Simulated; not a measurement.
# PdPt (R-3m): a series of runs

The runs below take PdPt through single point, equation of state, with LDA.

Everything below comes from runs of the program. Logs are shortened: lines on timing, memory, paths and dates and some standing lists are left out, and cuts for length are marked.

### 1 The structure

Symmetry: R-3m, No. 166, trigonal system. Conventional cell: a = 2.767 Å, b = 2.767 Å, c = 13.681 Å, α = 90.00°, β = 90.00°, γ = 120.00°. Pt (site symmetry -3m) has 6 Pt at 2.77 Å and 6 Pd at 2.78 Å as nearest neighbours. Pd (site symmetry -3m) is surrounded by 6 Pd at 2.77 Å and 6 Pt at 2.78 Å.

The cell comes from a database or a generator and needn't be the stable form of this composition.

### 2 Single point, LDA, 14.21 Å³/atom (volume scaled by 0.94)

The input, input.yaml:

```yaml
crystal:
  lattice:
    - [1.3551606941, 0.7824023916, 4.4672720346]
    - [-1.3551606941, 0.7824023916, 4.4672720346]
    - [0.0, -1.5648047831, 4.4672720346]
  atoms:
    - { symbol: Pt, position: [0.5, 0.5, 0.5] }
    - { symbol: Pd, position: [0.0, 0.0, 0.0] }
hamiltonian:
  xc: lda
  pseudopotentials: { kind: paw }
kpoints:
  mp_grid: { grid: [11, 11, 11] }
scf:
  occupations: { method: fermi_dirac, width: 0.05 }
output:
  forces: true
  stress: true
  eigenvalues: true
  write_density: true
  write_potential: true
  elf: true
  volumetric_format: npy
```

Potentials or basis: built-in PAW.

The run is started by

```console
$ dft run input.yaml --threads 2 --pin off --max-ram 5632MiB --backend cpu --events-out ev --progress --plain --runs-dir out
```

The program printed:

```text
Warning: RAYON_NUM_THREADS=2 ignored (pool sized by the plan → 2); use --threads N
basis.fft_grid_basis auto: the FFT boxes are laid along the combinations [[1, -1, 0], [0, 1, 0], [0, -1, 1]] of the cell's own vectors, 2.710, 4.733 and 2.710 Å long. The dense box has 20×32×20 points. Along the cell's own vectors, as sized, it would have 32×32×32, 2.56 times as many. Of the 12 symmetry operations that the crystal satisfies within crystal.symmetry.tolerance (time reversal apart; of a slab, those that keep its plane) the dense box along the cell's own vectors carries 12, and the one as laid loses 8 of those. basis.fft_grid_basis: typed keeps the cell's own vectors: state it where this run's energies or levels are differenced outside the engine with another run's, or held beside a run that keeps those vectors. Those combinations have planes normal to reciprocal vector 3, as the cell's own vectors have. Each planar average written beside output.write_density, output.write_potential has a row for each plane of the box: 20. The volumetric files lie along those combinations, not along the cell's own vectors: a cube or XSF file states them, and fields.json those of NumPy files.
Engine: dft, aarch64-unknown-linux-gnu
Pseudopotentials: kind: paw
Pseudopotential: Pt, paw, valence charge 18, recommended cutoff 420 eV (normal), Pt.paw
Pseudopotential: Pd, paw, valence charge 18, recommended cutoff 420 eV (normal), Pd.paw
Functional definition: SPW92
  exchange = slater_x
  correlation = pw_c
Crystal: 2 atoms, lattice volume = 28.419 Å³
Basis set: ecut = 420 eV, 555 PW (Γ), FFT grids on a1−a2, a2, −a2+a3
Bands: 22, of which v1, the nominal top of the filled ones, is band 18 counted from 1 (17 counted from 0)
Symmetry: 12 space group operations
Space group: R-3m (ITA 166), of the structure as read, at distance tolerance 3.1e-5 Å
k-points: 146 of 1331
Non-local potential: Pt, projectors of the file, l = 0: 3, l = 1: 2, l = 2: 2, l = 3: 1
Non-local potential: Pd, projectors of the file, l = 0: 2, l = 1: 2, l = 2: 2, l = 3: 1
PAW form: soft (Blöchl's): semilocal exchange-correlation on the pseudo side does not see the compensation charge
PAW frozen core: Pt, regenerated for the run's functional, and the local potential with it (the file was generated under x = pbe(κ = 0.804, μ = 0.2195149727645171), c = pbe(β = 0.06672455060314922))
PAW frozen core: Pd, regenerated for the run's functional, and the local potential with it (the file was generated under x = pbe(κ = 0.804, μ = 0.2195149727645171), c = pbe(β = 0.06672455060314922))
PAW one-centre angular grid: Pt, 590 points (default); XC on 64 Gauss nodes
PAW one-centre angular grid: Pd, 590 points (default); XC on 64 Gauss nodes
Initial density: superposition of atomic densities (neutral atoms: chi_scale 0, normalization atom), corrected by the library's trained network
Initial wavefunctions: pseudopotential atomic-orbital guess
Functional: x = slater, c = lda
SCF iter   1: F=—  HF=-19089.673225 eV  |F-HF|=—  |Δ(HF+E_count)|=         —  Δρ=1.60e-2  dr2=7.86e-2  ethr=1.77e-3  ⟨swp⟩=5.8  Hψ=13450  notcnv=0
preconditioner: auto → Kerker (q_TF=auto, 2.838 Å⁻¹)  [metal: Δε(μ)=0.010 eV  Ē_g=9.965 eV  σ=0.050 eV  W_gap=0.05  n_scr=16 (ndim 8)  ℏωp=31.2 eV  f_vac=0.000  D(μ)=4.28/eV (n_scr^D=60)]
SCF iter   2: F=—  HF=-19089.664233 eV  |F-HF|=—  |Δ(HF+E_count)|=   8.99e-3  Δρ=6.31e-3  dr2=1.18e-2  ethr=2.18e-4  ⟨swp⟩=2.0  Hψ=4810  notcnv=0
SCF iter   3: F=—  HF=-19089.662326 eV  |F-HF|=—  |Δ(HF+E_count)|=   1.91e-3  Δρ=1.14e-3  dr2=3.49e-4  ethr=3.27e-5  ⟨swp⟩=1.8  Hψ=4086  notcnv=0
SCF iter   4: F=—  HF=-19089.662264 eV  |F-HF|=—  |Δ(HF+E_count)|=   6.22e-5  Δρ=1.96e-4  dr2=1.70e-5  ethr=9.70e-7  ⟨swp⟩=1.0  Hψ=3251  notcnv=0
SCF iter   5: F=—  HF=-19089.662260 eV  |F-HF|=—  |Δ(HF+E_count)|=   4.03e-6  Δρ=5.51e-5  dr2=1.53e-6  ethr=4.72e-8  ⟨swp⟩=1.2  Hψ=3275  notcnv=0
SCF iter   6: F=—  HF=-19089.662259 eV  |F-HF|=—  |Δ(HF+E_count)|=   2.23e-7  Δρ=1.68e-5  dr2=1.62e-7  ethr=4.24e-9  ⟨swp⟩=1.5  Hψ=3606  notcnv=0
SCF iter   7: F=-19089.662259 eV  HF=-19089.662259 eV  |F-HF|=2.54e-9  |Δ(HF+E_count)|=   1.86e-8  Δρ=3.39e-6  dr2=4.18e-9  ethr=2.78e-10  ⟨swp⟩=7.0  Hψ=17042  notcnv=0
SCF 1 converged in 7 iterations: F = -19089.662259 eV  dr2 = 4.18e-9
SCF converged after 7 iterations
Free energy (F): -19089.662259 eV
Harris-Foulkes:  -19089.662259 eV  (|F-HF|=2.54e-9)
Internal energy: -19089.629643 eV  (E = F + TS)
E sigma→0 (E₀):  -19089.645951 eV
Entropy (-TS):   -0.032616 eV (-16.308 meV/atom)
Fermi energy:    22.644553 eV
--- Per-component energies (eV) ---
  E_band       = -233.741804
  E_kinetic    = 1154.438957
  E_local      = -3087.839597  (includes V_loc(G=0)·N_el)
  E_nonlocal   = 429.507811
  E_hartree    = 1206.529566
  E_xc         = -429.615447
  E_vxc        = -516.090708  (∫ρ·V_xc dr)
  E_paw        = -12800.446805  (= ΣΔE_a)
  E_vpaw       = -626.816351  (= ΣTr[D̂ρ^β])
  E_aug_tail   = 0.000357  (compensation charges beyond the density's cutoff)
  E_ewald      = -5563.349090
  E_core_change = 1.144603  (= ΣΔE_core)
  E_smearing   = -0.032616  (= −TS)
  E_closure    = 0.000000  (closes the sum)
  Σ components = -19089.662259   (vs F -19089.662259, Δ=0.00e0)
--- Forces (eV/Å), atoms counted from 1 ---
  atom   1  Pt     0.00000000     0.00000000     0.00000000
  atom   2  Pd     0.00000000    -0.00000000     0.00000000
  max |Σ_I F_I| component: 6.57e-32 eV/Å
--- Stress (GPa, compression-positive) ---
        4.919779       0.000000       0.000000
        0.000000       4.919779      -0.000000
        0.000000      -0.000000       2.276990
  P = ⅓ Tr σ = 4.0388 GPa (40.388 kbar)
--- Band table (eV; the first three rows and the last of 146) ---
  k-point 0: bands = ["-75.9959", "-61.5774", "-30.0878", "-29.9155", "-29.9155", "-27.4127", "-27.1384", "-27.1384", "13.1262", "16.0377", "18.7976", "18.7976", "19.0630", "19.3411", "19.3411", "21.1518", "21.1518", "22.6623", "22.6874", "22.6874", "29.5201", "37.6636"]
  k-point 1: bands = ["-75.9934", "-61.5738", "-30.0812", "-29.9530", "-29.9246", "-27.4109", "-27.1688", "-27.1458", "13.4470", "16.2739", "18.6110", "19.0103", "19.1206", "19.2348", "19.4830", "20.9835", "21.0844", "21.1894", "22.5875", "24.5151", "29.5267", "38.1425"]
  k-point 2: bands = ["-75.9869", "-61.5642", "-30.0635", "-30.0529", "-29.9490", "-27.4061", "-27.2499", "-27.1656", "14.3320", "16.8739", "18.2100", "18.6935", "19.5234", "19.5437", "19.8745", "19.8961", "20.6450", "21.3570", "22.3280", "26.3004", "29.7976", "38.0021"]
  k-point 145: bands = ["-75.9934", "-61.5739", "-30.0610", "-29.9533", "-29.9243", "-27.4369", "-27.1686", "-27.1463", "14.5378", "16.6895", "18.3716", "18.5753", "19.1905", "19.3424", "19.7149", "19.9372", "20.9040", "21.0973", "21.7381", "22.0836", "36.4535", "37.3994"]
```

It took 3.5 s on 2 threads of Arm Neoverse V1, shared host; peak memory 0.35 GiB.

What came out:

```yaml
Free_energy: -19089.6623 eV
Pressure: 4.0 GPa
Band_gap_on_the_k_mesh: none (metal or under the smearing width)
```

Caveat: the PAW data sets come from PBE, with cores solved anew for the run's functional, which leaves a small shift of forces and pressure.

### 3 Single point, LDA, 14.51 Å³/atom (volume scaled by 0.96)

The input, input.yaml:

```yaml
crystal:
  lattice:
    - [1.3647043937, 0.7879124491, 4.4987327334]
    - [-1.3647043937, 0.7879124491, 4.4987327334]
    - [0.0, -1.5758248982, 4.4987327334]
  atoms:
    - { symbol: Pt, position: [0.5, 0.5, 0.5] }
    - { symbol: Pd, position: [0.0, 0.0, 0.0] }
hamiltonian:
  xc: lda
  pseudopotentials: { kind: paw }
kpoints:
  mp_grid: { grid: [11, 11, 11] }
scf:
  occupations: { method: fermi_dirac, width: 0.05 }
output:
  forces: true
  stress: true
  eigenvalues: true
```

Potentials or basis: built-in PAW.

The run is started by

```console
$ dft run input.yaml --threads 2 --pin off --max-ram 5632MiB --backend cpu --events-out ev --progress --plain --runs-dir out
```

It took 2.5 s on 2 threads of Arm Neoverse V1, shared host; peak memory 0.35 GiB.

Results (log left out):

```yaml
Free_energy: -19089.6663 eV
Pressure: -1.8 GPa
Band_gap_on_the_k_mesh: none (metal or under the smearing width)
```

Caveat: the PAW data sets come from PBE, with cores solved anew for the run's functional, which leaves a small shift of forces and pressure.

### 4 Single point, LDA, 14.81 Å³/atom (volume scaled by 0.98)

input.yaml: that of step 3 with these lines changed.

```diff
@@ -2,5 +2,5 @@
   lattice:
-    - [1.3647043937, 0.7879124491, 4.4987327334]
-    - [-1.3647043937, 0.7879124491, 4.4987327334]
-    - [0.0, -1.5758248982, 4.4987327334]
+    - [1.3741164456, 0.7933464998, 4.5297594568]
+    - [-1.3741164456, 0.7933464998, 4.5297594568]
+    - [0.0, -1.5866929995, 4.5297594568]
   atoms:
```

The run is started by

```console
$ dft run input.yaml --threads 2 --pin off --max-ram 5632MiB --backend cpu --events-out ev --progress --plain --runs-dir out
```

It took 2.5 s on 2 threads of Arm Neoverse V1, shared host; peak memory 0.35 GiB.

Results (log left out):

```
Free energy            : -19089.6499 eV
Pressure               : -6.8 GPa
Band gap on the k mesh : none (metal or under the smearing width)
```

Caveat: the PAW data sets come from PBE, with cores solved anew for the run's functional, which leaves a small shift of forces and pressure.

### 5 Single point, LDA, 15.12 Å³/atom

input.yaml: that of step 4 with these lines changed.

```diff
@@ -2,5 +2,5 @@
   lattice:
-    - [1.3741164456, 0.7933464998, 4.5297594568]
-    - [-1.3741164456, 0.7933464998, 4.5297594568]
-    - [0.0, -1.5866929995, 4.5297594568]
+    - [1.3834012978, 0.7987071117, 4.5603668681]
+    - [-1.3834012978, 0.7987071117, 4.5603668681]
+    - [0.0, -1.5974142234, 4.5603668681]
   atoms:
```

The run is started by

```console
$ dft run input.yaml --threads 2 --pin off --max-ram 5632MiB --backend cpu --events-out ev --progress --plain --runs-dir out
```

Wall time 2.5 s (2 threads of Arm Neoverse V1, shared host); peak memory 0.36 GiB.

The run converged. Its results:

```
Free energy            : -19089.6156 eV
Pressure               : -11.3 GPa
Band gap on the k mesh : none (metal or under the smearing width)
```

Caveat: the PAW data sets come from PBE, with cores solved anew for the run's functional, which leaves a small shift of forces and pressure.

### 6 Single point, LDA, 15.42 Å³/atom (volume scaled by 1.02)

input.yaml: that of step 5 with these lines changed.

```diff
@@ -2,5 +2,5 @@
   lattice:
-    - [1.3834012978, 0.7987071117, 4.5603668681]
-    - [-1.3834012978, 0.7987071117, 4.5603668681]
-    - [0.0, -1.5974142234, 4.5603668681]
+    - [1.3925631628, 0.8039967169, 4.5905688534]
+    - [-1.3925631628, 0.8039967169, 4.5905688534]
+    - [0.0, -1.6079934338, 4.5905688534]
   atoms:
```

Potentials or basis: built-in PAW.

The run is started by

```console
$ dft run input.yaml --threads 2 --pin off --max-ram 5632MiB --backend cpu --events-out ev --progress --plain --runs-dir out
```

Run time: 2.5 s. Hardware: 2 threads of Arm Neoverse V1, shared host; peak memory 0.36 GiB.

Results (log left out):

* Free energy: -19089.5657 eV
* Pressure: -15.1 GPa
* Band gap on the k mesh: none (metal or under the smearing width)

Caveat: the PAW data sets come from PBE, with cores solved anew for the run's functional, which leaves a small shift of forces and pressure.

### 7 Single point, LDA, 15.72 Å³/atom (volume scaled by 1.04)

input.yaml: that of step 6 with these lines changed.

```diff
@@ -2,5 +2,5 @@
   lattice:
-    - [1.3925631628, 0.8039967169, 4.5905688534]
-    - [-1.3925631628, 0.8039967169, 4.5905688534]
-    - [0.0, -1.6079934338, 4.5905688534]
+    - [1.4016060341, 0.8092176211, 4.6203785773]
+    - [-1.4016060341, 0.8092176211, 4.6203785773]
+    - [0.0, -1.6184352422, 4.6203785773]
   atoms:
@@ -19 +19,5 @@
   eigenvalues: true
+  write_density: true
+  write_potential: true
+  elf: true
+  volumetric_format: npy
```

The run is started by

```console
$ dft run input.yaml --threads 2 --pin off --max-ram 5632MiB --backend cpu --events-out ev --progress --plain --runs-dir out
```

It took 3.8 s on 2 threads of Arm Neoverse V1, shared host; peak memory 0.36 GiB.

It converged, with:

- Free energy: -19089.5023 eV
- Pressure: -18.4 GPa
- Band gap on the k mesh: none (metal or under the smearing width)

Caveat: the PAW data sets come from PBE, with cores solved anew for the run's functional, which leaves a small shift of forces and pressure.

### 8 Single point, LDA, 16.02 Å³/atom (volume scaled by 1.06)

The input, input.yaml:

```yaml
crystal:
  lattice:
    - [1.4105337018, 0.8143720124, 4.6498085337]
    - [-1.4105337018, 0.8143720124, 4.6498085337]
    - [0.0, -1.6287440249, 4.6498085337]
  atoms:
    - { symbol: Pt, position: [0.5, 0.5, 0.5] }
    - { symbol: Pd, position: [0.0, 0.0, 0.0] }
hamiltonian:
  xc: lda
  pseudopotentials: { kind: paw }
kpoints:
  mp_grid: { grid: [11, 11, 11] }
scf:
  occupations: { method: fermi_dirac, width: 0.05 }
output:
  forces: true
  stress: true
  eigenvalues: true
```

The run is started by

```console
$ dft run input.yaml --threads 2 --pin off --max-ram 5632MiB --backend cpu --events-out ev --progress --plain --runs-dir out
```

Run time: 2.5 s. Hardware: 2 threads of Arm Neoverse V1, shared host; peak memory 0.36 GiB.

Results (log left out):

```yaml
Free_energy: -19089.4271 eV
Pressure: -21.3 GPa
Band_gap_on_the_k_mesh: none (metal or under the smearing width)
```

Caveat: the PAW data sets come from PBE, with cores solved anew for the run's functional, which leaves a small shift of forces and pressure.

### 9 Equation of state, LDA

Potentials or basis: built-in PAW.

This step only gathers the single runs of the series.

Results:

* Equilibrium volume: 14.42 Å³/atom
* Bulk modulus at fixed shape and positions: 270 GPa
* Pressure derivative of the bulk modulus: 5.5

Energy against volume, from the lowest point:
```csv
volume (Å³/atom),energy (meV/atom)
14.210,2.03
14.512,0.00
14.814,8.21
15.117,25.36
15.419,50.31
15.721,82.02
16.024,119.59
```

Caveat: the cell was scaled at fixed shape and fractional positions, which overstates the stiffness of a crystal with free parameters, most of all of layers and chains.
